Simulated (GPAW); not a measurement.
# Nb3Au (Pm-3n) in GPAW: a series of runs, part 2 of 2

GPAW 26.7.0.

## 4. Band structure, LDA

This run uses another cell than the first one, of 17.73 Å³/atom, 0.980 times its volume.

The input, run.py:

```python
from ase.dft.bandgap import bandgap
from ase.io import read, write
from ase.units import GPa
from gpaw import GPAW, PW

atoms = read('POSCAR')

calc = GPAW(mode=PW(600),
            xc='LDA',
            kpts={'size': (5, 5, 5), 'gamma': True},
            occupations={'name': 'fermi-dirac', 'width': 0.05},
            nbands=87,
            convergence={'density': 1e-05, 'energy': 1e-05},
            maxiter=150,
            txt='gpaw.txt')
atoms.calc = calc
energy = atoms.get_potential_energy()
forces = atoms.get_forces()
stress = atoms.get_stress()
calc.write('gs.gpw')
write('result.traj', atoms)
print(f'Energy: {energy:.6f} eV')
print('Forces (eV/A):')
print(forces.round(4))
print('Stress (GPa):', (stress / GPa).round(3))
print('Fermi level:', round(calc.get_fermi_level(), 4), 'eV')
print(f'Gap: {bandgap(calc)[0]:.4f} eV, direct: {bandgap(calc, direct=True)[0]:.4f} eV')

path = atoms.cell.bandpath('GXMGRX,MR', npoints=80, eps=1e-4)
bs_calc = calc.fixed_density(kpts=path, symmetry='off', nbands=122,
                             convergence={'bands': 'CBM+6.0', 'eigenstates': 1e-6}, txt='bands.txt')
bs = bs_calc.band_structure()
bs.write('bs.json')
print(f'Gap on the path: {bandgap(bs_calc)[0]:.4f} eV')
```

The input, POSCAR:

```
Nb3Au
1.0
    5.2150000000      0.0000000000      0.0000000000
    0.0000000000      5.2150000000      0.0000000000
    0.0000000000      0.0000000000      5.2150000000
Au Nb
2 6
Direct
    0.5000000000      0.5000000000      0.5000000000
    0.0000000000      0.0000000000      0.0000000000
    0.0000000000      0.5000000000      0.2500000000
    0.0000000000      0.5000000000      0.7500000000
    0.5000000000      0.2500000000      0.0000000000
    0.7500000000      0.0000000000      0.5000000000
    0.5000000000      0.7500000000      0.0000000000
    0.2500000000      0.0000000000      0.5000000000
```

Potentials or basis: the program's PAW data sets (release 1.2.1) made for this functional, pw.

Launch:

```
$ OMP_NUM_THREADS=1 python run.py
```

gpaw.txt:

```text
__  _  _
 | _ |_)|_||  |
 |__||  | ||/\| - 26.7.0

Input parameters:
  mode=PW(ecut=600.0),
  convergence={'density': 1e-05, 'energy': 1e-05},
  kpts=MonkhorstPack(size=(5, 5, 5), gamma=True),
  maxiter=150,
  nbands=87,
  occupations=Occupations(name='fermi-dirac', width=0.05),
  xc=XC(name='LDA')

Diagonalizing LCAO Hamiltonian
Converting LCAO to pw mode
    .------------.
   /|            |
  / |            |
 *Nb|            |
 |  |            |
 |  |    Au      |
 |NbNb-----Nb----.
 | /      Nb    /
 |/     Nb     /
 Au-----------*

Atoms  # Å, Bohr magnetons
|   | symbol |        x |        y |        z |    initial magnetic moments |
|---|--------|----------|----------|----------|-----------------------------|
| 0 |     Au | 2.607500 | 2.607500 | 2.607500 | ( 0.0000,  0.0000,  0.0000) |
| 1 |     Au | 0.000000 | 0.000000 | 0.000000 | ( 0.0000,  0.0000,  0.0000) |
| 2 |     Nb | 0.000000 | 2.607500 | 1.303750 | ( 0.0000,  0.0000,  0.0000) |
| 3 |     Nb | 0.000000 | 2.607500 | 3.911250 | ( 0.0000,  0.0000,  0.0000) |
| 4 |     Nb | 2.607500 | 1.303750 | 0.000000 | ( 0.0000,  0.0000,  0.0000) |
| 5 |     Nb | 3.911250 | 0.000000 | 2.607500 | ( 0.0000,  0.0000,  0.0000) |
| 6 |     Nb | 2.607500 | 3.911250 | 0.000000 | ( 0.0000,  0.0000,  0.0000) |
| 7 |     Nb | 1.303750 | 0.000000 | 2.607500 | ( 0.0000,  0.0000,  0.0000) |

Unit cell  # Å
| periodic |        x |        y |        z |  lengths |    angles |
|----------|----------|----------|----------|----------|-----------|
|      yes | 5.215000 | 0.000000 | 0.000000 | 5.215000 | 90.000000 |
|      yes | 0.000000 | 5.215000 | 0.000000 | 5.215000 | 90.000000 |
|      yes | 0.000000 | 0.000000 | 5.215000 | 5.215000 | 90.000000 |

[... 164 lines left out ...]
|iter:   1| |  -85.839330 | +0.29 |       |
|iter:   2| |  -84.043401 | -1.64 | -0.94 |
|iter:   3| |  -78.890266 | -1.11 | -0.98 |
|iter:   4| |  -78.368470 | -1.86 | -1.48 |
|iter:   5| |  -78.342702 | -3.39 | -2.04 |
|iter:   6| |  -78.338380 | -3.96 | -2.39 |
|iter:   7| |  -78.338377 | -5.19 | -3.38 |
|iter:   8| |  -78.338379c| -6.06 | -3.96 |
|iter:   9| |  -78.338379c| -6.95 | -4.39 |
|iter:  10| |  -78.338379c| -7.76c| -4.94 |
|iter:  11| |  -78.338380c| -8.13c| -5.73c|

Converged in 11 steps
Energy contributions relative to reference atoms: (reference = -1655400.326222)

Energy contributions:
  Kinetic:         -59.619578
  Coulomb:          24.829092
  Zero:              0.122201
  External:          0.000000
  Xc:              -43.604247
  Entropy:          -0.131694
  Spinorbit:         0.000000
  ----------------------------
  Free energy:     -78.404227
  Extrapolated:    -78.338380

dipole moment: (-56.728935, -56.728935, -56.728935)  # |e|*Ang

Fermi level: 11.231
Eigenvalues  # (at kpt = [0.000, 0.000, 0.000])
| band index |      eig [eV] | occ [0-2] |
|------------|---------------|-----------|
|          0 |       -43.555 |     2.000 |
|        ... |               |           |
|         41 |         8.907 |     2.000 |
|         42 |         8.907 |     2.000 |
|         43 |         9.127 |     2.000 |
|         44 |         9.127 |     2.000 |
|         45 |         9.592 |     2.000 |
|         46 |        10.088 |     2.000 |
[... 8 lines left out ...]
|         55 |        13.511 |     0.000 |
|         56 |        13.511 |     0.000 |
|        ... |               |           |
|         86 |        24.876 |     0.000 |

No gap
No difference between direct/indirect transitions

Forces  # eV/Ang
|        x |        y |        z |
|----------|----------|----------|
|  0.00000 |  0.00000 |  0.00000 |  # Au   0
|  0.00000 |  0.00000 |  0.00000 |  # Au   1
|  0.00000 |  0.00000 | -0.00000 |  # Nb   2
|  0.00000 |  0.00000 |  0.00000 |  # Nb   3
|  0.00000 | -0.00000 |  0.00000 |  # Nb   4
|  0.00000 |  0.00000 |  0.00000 |  # Nb   5
|  0.00000 |  0.00000 |  0.00000 |  # Nb   6
| -0.00000 |  0.00000 |  0.00000 |  # Nb   7

Stress tensor  # eV/Ang^3
|        x |        y |        z |
|----------|----------|----------|
| 0.052426 | 0.000000 | 0.000000 |
| 0.000000 | 0.052426 | 0.000000 |
| 0.000000 | 0.000000 | 0.052426 |

# Writing to gs.gpw (mode='')
```

stdout:

```text
Energy: -78.338380 eV
Forces (eV/A):
[[ 0.  0.  0.]
 [ 0.  0.  0.]
 [ 0.  0. -0.]
 [ 0.  0.  0.]
 [ 0. -0.  0.]
 [ 0.  0.  0.]
 [ 0.  0.  0.]
 [-0.  0.  0.]]
Stress (GPa): [8.4 8.4 8.4 0.  0.  0. ]
Fermi level: 11.2314 eV
Gap: 0.0000 eV, direct: 0.0000 eV
Gap on the path: 0.0000 eV
```

bands.txt:

```text
Diagonalizing LCAO Hamiltonian
Converting LCAO to pw mode
convergence criteria:
- Maximum integral of absolute [eigenst]ate change: 1e-06 eV^2 / valence electron
maximum number of iterations: 150

SCF iterations
|iter     | |      energy | eigst |  dens |
|---------|-|-------------|-------|-------|
|iter:   1| |             | +0.52 |       |
[... 86 lines left out ...]
         [0.5       , 0.5       , 0.18181818],
         [0.5       , 0.5       , 0.22727273],
         [0.5       , 0.5       , 0.27272727],
         [0.5       , 0.5       , 0.31818182],
         [0.5       , 0.5       , 0.36363636],
         [0.5       , 0.5       , 0.40909091],
         [0.5       , 0.5       , 0.45454545],
         [0.5       , 0.5       , 0.5       ]])),
  maxiter=150,
  nbands=122,
  occupations=Occupations(name='fermi-dirac', width=0.05),
  symmetry=Symmetry(point_group=False, time_reversal=False),
  xc=XC(name='LDA')
```

It took 9.8 min on 1 thread of Arm Neoverse V2, shared host; peak memory 1.2 GiB.

What came out:

| Quantity | Value |
| --- | --- |
| Free energy | -78.4042 eV |
| Pressure | -8.4 GPa |
| Band gap along the path | none (metal or under the smearing width) |

Levels at the corners of the path, in eV from the Fermi level:
| point | band 46 | band 47 | band 48 | band 49 | band 50 | band 51 | band 52 | band 53 |
| --- | --- | --- | --- | --- | --- | --- | --- | --- |
| Γ | -1.64 | -1.14 | -1.14 | -1.14 | 0.07 | 0.07 | 0.20 | 0.20 |
| X | -0.59 | -0.53 | -0.53 | -0.45 | -0.45 | -0.29 | -0.29 | 0.31 |
| M | -1.29 | -1.06 | -0.58 | -0.03 | -0.03 | 0.85 | 0.85 | 1.09 |
| Γ | -1.64 | -1.14 | -1.14 | -1.14 | 0.07 | 0.07 | 0.20 | 0.20 |
| R | -1.12 | -1.12 | -1.12 | 0.69 | 0.69 | 0.69 | 0.69 | 0.69 |
| X | -0.59 | -0.53 | -0.53 | -0.45 | -0.45 | -0.29 | -0.29 | 0.31 |
| M | -1.29 | -1.06 | -0.58 | -0.03 | -0.03 | 0.85 | 0.85 | 1.09 |
| R | -1.12 | -1.12 | -1.12 | 0.69 | 0.69 | 0.69 | 0.69 | 0.69 |

Caveat: with these Cu and Au data sets, volumes or pressures lay over 1.5 % or 2 GPa off other programs in two to four cells of ten; spin-orbit coupling is left out, which moves the levels of the heavy elements.

## 5. Band structure, LDA, spin-orbit coupling, no magnetisation

This run uses another cell than the first one, of 17.73 Å³/atom, 0.980 times its volume.

Changes to run.py since step 4:

```diff
@@ -1 +1,2 @@
+import numpy as np
 from ase.dft.bandgap import bandgap
@@ -4,2 +5,3 @@
 from gpaw import GPAW, PW
+from gpaw.spinorbit import soc_eigenstates
 
@@ -34 +36,7 @@
 print(f'Gap on the path: {bandgap(bs_calc)[0]:.4f} eV')
+
+soc = soc_eigenstates(bs_calc, theta=90, phi=45)
+np.savetxt('soc_bands.dat', soc.eigenvalues(), fmt='%.4f')
+mesh = soc_eigenstates('gs.gpw', theta=90, phi=45)
+np.savetxt('soc_mesh.dat', mesh.eigenvalues(), fmt='%.4f')
+print('Fermi level with spin-orbit coupling:', round(mesh.fermi_level, 4), 'eV')
```

POSCAR is that of step 4.

Launch:

```
$ OMP_NUM_THREADS=1 python run.py
```

Wall time 10 min (1 thread of Arm Neoverse V2, shared host); peak memory 1.5 GiB.

Results (log left out):

| Item | Value |
| --- | --- |
| Free energy | -78.4042 eV |
| Pressure | -8.4 GPa |
| Band gap along the path | none (metal or under the smearing width) |

Levels at the corners of the path, in eV from the Fermi level:
| point | band 97 | band 98 | band 99 | band 100 | band 101 | band 102 | band 103 | band 104 |
| --- | --- | --- | --- | --- | --- | --- | --- | --- |
| Γ | -1.03 | -1.03 | 0.06 | 0.06 | 0.06 | 0.06 | 0.15 | 0.15 |
| X | -0.44 | -0.44 | -0.44 | -0.44 | -0.27 | -0.27 | -0.27 | -0.27 |
| M | -0.08 | -0.08 | -0.02 | -0.02 | 0.82 | 0.82 | 0.88 | 0.88 |
| Γ | -1.03 | -1.03 | 0.06 | 0.06 | 0.06 | 0.06 | 0.15 | 0.15 |
| R | 0.67 | 0.67 | 0.67 | 0.67 | 0.67 | 0.67 | 0.67 | 0.67 |
| X | -0.44 | -0.44 | -0.44 | -0.44 | -0.27 | -0.27 | -0.27 | -0.27 |
| M | -0.08 | -0.08 | -0.02 | -0.02 | 0.82 | 0.82 | 0.88 | 0.88 |
| R | 0.67 | 0.67 | 0.67 | 0.67 | 0.67 | 0.67 | 0.67 | 0.67 |

Caveat: with these Cu and Au data sets, volumes or pressures lay over 1.5 % or 2 GPa off other programs in two to four cells of ten; spin-orbit coupling was added after a scalar SCF, so levels and gaps hold it while energy, forces, pressure and moments don't; this program's spin-orbit splittings come out too wide for heavy elements.

## 6. The runs side by side

| task | level | potentials or basis | spin | cell | k mesh | cutoff (eV) | eta | response ecut | response k mesh | domega0 | omega2 | gap on the mesh (eV) | pressure (GPa) |
| --- | --- | --- | --- | --- | --- | --- | --- | --- | --- | --- | --- | --- | --- |
| energy-loss spectrum | PBE | GPAW PAW data sets (gpaw-data 1.2.1), pw | off | Pm-3n, 18.08 Å³/atom | 4 × 4 × 4 | 400 | 0.2 eV | 50 eV | 5 × 5 × 5 | 0.05 eV | 10 eV | none | - |
| energy-loss spectrum | PBE | GPAW PAW data sets (gpaw-data 1.2.1), pw | off | Pm-3n, 18.79 Å³/atom | 4 × 4 × 4 | 400 | 0.2 eV | 50 eV | 5 × 5 × 5 | 0.05 eV | 10 eV | none | - |
| band structure | LDA | the program's PAW data sets (release 1.2.1) made for this functional, pw | off | Pm-3n, 17.73 Å³/atom | 5 × 5 × 5 | 600 | - | - | - | - | - | - | -8.4 |
| band structure | LDA | the program's PAW data sets (release 1.2.1) made for this functional, pw | SOC, no magnetisation | Pm-3n, 17.73 Å³/atom | 5 × 5 × 5 | 600 | - | - | - | - | - | - | -8.4 |

Alike in all rows: smearing fermi-dirac 0.05 eV.

Caveats: the highest transitions drop out of the frequency grid (some runs); the Lanczos chain is short for so many electrons, so humps in the spectrum may be artefacts (some runs); with these Cu and Au data sets, volumes or pressures lay over 1.5 % or 2 GPa off other programs in two to four cells of ten (some runs); spin-orbit coupling is left out, which moves the levels of the heavy elements (some runs); spin-orbit coupling was added after a scalar SCF, so levels and gaps hold it while energy, forces, pressure and moments don't (some runs); this program's spin-orbit splittings come out too wide for heavy elements (some runs).

Absolute energies hang on the potentials; compare differences alone.
